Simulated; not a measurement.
Wanted: the native input for a run.

```yaml
Task: relaxation of cell and atoms
Functional: PBEsol
Potentials_or_basis: built-in PAW
Cutoff: "420 eV (not typed: the program's choice for these potentials)"
k_mesh: 8 × 8 × 8
Occupations: fermi-dirac, width 0.05 eV
Spin: no spin polarisation
Target_pressure: 30 GPa
Target_pressure_GPa: 30
```

The system is CuCl2.

```
CELL_PARAMETERS angstrom
-2.25486 2.25486 6.85990
2.25486 -2.25486 6.85990
2.25486 2.25486 -6.85990
ATOMIC_POSITIONS crystal
Cu 0.00000 0.00000 0.00000
Cl 0.00000 0.50000 0.50000
Cl 0.50000 0.00000 0.50000
```

Measurements of this composition are mostly on another form, of space group No. 12.

One way to write it, as run:

input.yaml

```yaml
crystal:
  lattice:
    - [-2.254859, 2.254859, 6.859903]
    - [2.254859, -2.254859, 6.859903]
    - [2.254859, 2.254859, -6.859903]
  atoms:
    - { symbol: Cu, position: [0.0, 0.0, 0.0] }
    - { symbol: Cl, position: [0.0, 0.5, 0.5] }
    - { symbol: Cl, position: [0.5, 0.0, 0.5] }
hamiltonian:
  xc: pbesol
  pseudopotentials: { kind: paw }
kpoints:
  mp_grid: { grid: [8, 8, 8] }
scf:
  occupations: { method: fermi_dirac, width: 0.05 }
output:
  forces: true
  stress: true
  eigenvalues: true
relax:
  f_tol: 0.01
  max_steps: 40
  cell: { stress_tol: 0.05, p_target: 30.0 }
```

Potentials or basis: built-in PAW.

Launch:

```console
$ dft run input.yaml --threads 2 --pin off --max-ram 5632MiB --backend cpu --events-out ev --progress --plain --runs-dir out
```

Results of the run:

```
Relaxed volume                                         : 15.21 Å³/atom
Relaxed cell                                           : a = 3.923 Å, b = 3.923 Å, c = 3.923 Å, α = 114.18°, β = 114.18°, γ = 100.42°
Space group after relaxing (to 0.05 Å)                 : I4/mmm (No. 139)
Energy change on relaxing (the enthalpy is what falls) : +488.4 meV/atom
Ionic steps                                            : 18
Pressure after relaxing                                : 30.0 GPa
Band gap on the k mesh                                 : none (metal or under the smearing width)
```

Caveat: the volume moved by over 15 %; the plane-wave basis is chosen anew once the cell has moved, so the energies of steps on either side of that aren't comparable; an odd number of electrons without spin polarisation forces a metal; a magnetic or distorted state may lie lower; the run has no spin polarisation; semilocal functionals often make such compounds metallic where correlation or magnetic order opens a gap, which also shifts bond lengths; the PAW data sets come from PBE, with cores solved anew for the run's functional, which leaves a small shift of forces and pressure.

Wall time 3.5 min on 2 threads of Intel(R) Xeon(R) Processor @ 2.50GHz (Skylake/Cascade Lake) (shared host), peak memory 0.52 GiB.
